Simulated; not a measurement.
In2O3: N on an O site

Computed with DFT PBE, scalar-relativistic, plane waves, PAW. Settings: 420 eV cutoff, 2×2×2 k-mesh, shifted by half a step, Gaussian smearing of 0.01 eV, collinear spin in charge 0 alone.

Host crystal, relaxed:

```
In O
1.0
     2.78762    1.60943    4.91903
    -2.78762    1.60943    4.91903
     0.00000   -3.21886    4.91903
In O
4 6
Direct
  0.64280 0.64280 0.64280
  0.85720 0.85720 0.85720
  0.35720 0.35720 0.35720
  0.14280 0.14280 0.14280
  0.04657 0.75000 0.45343
  0.75000 0.45343 0.04657
  0.45343 0.04657 0.75000
  0.95343 0.25000 0.54657
  0.54657 0.95343 0.25000
  0.25000 0.54657 0.95343
```

Supercell of 40 atoms, rows in host cell vectors: -1 1 1; 1 -1 1; 1 1 -1. Atoms relax at the host's cell, keeping the symmetry that the supercell leaves at the site. The cell is small, so energies carry finite-size errors of tenths of an eV. The host's Kohn–Sham gap is 0.96 eV. Atoms are taken from and returned to the elements' standard states. Charged cells are corrected for image charges with the computed static dielectric tensor (mean 14.2) and aligned with the host's potential at far atoms (alignment terms reach 0.07 eV). No band-filling term is added, and the Fermi level counts from the host's valence band top.

Defect: N on an O site set at (0.047, 0.750, 0.453) of the host cell. Before relaxation its nearest neighbours are 2 In at 2.16 Å, 2 In at 2.29 Å.

| charge | E_f at the valence band top (eV) | over the neutral state (eV) | moment (μB) | largest move (Å) | atoms near the site |
| --- | --- | --- | --- | --- | --- |
| +1 | 5.04 | 0.19 | 0.00 | 0.05 | 2 In at 2.18 Å, 2 In at 2.32 Å, 2 O at 2.89 Å, 2 O at 3.00 Å |
| 0 | 4.85 | 0.00 | 1.00 | 0.05 | 2 In at 2.16 Å, 2 In at 2.33 Å, 2 O at 2.93 Å |
| -1 | 5.88 | 1.03 | 0.00 | 0.07 | 2 In at 2.12 Å, 2 In at 2.21 Å, 2 O at 2.89 Å |

Among the charges computed the stable one is 0 at the valence band top and stays so across the gap.

Time and hardware: 7 of the runs behind this needed 4 s to 3.2 min of wall time each (median 39 s), on 1 to 4 threads of Arm Neoverse V1 (where recorded). Of these: PBE single point, 4 s on 4 threads; PBE relaxation (3 runs), 76 s to 3.2 min each on 4 threads. Launch command of the longest: `dft run input.yaml --threads 4 --pin off --max-ram 10240MiB --backend cpu --events-out ev --progress --plain --runs-dir out`. Each time covers all that its run computed. Some machines were shared with other jobs. The program was a development build.
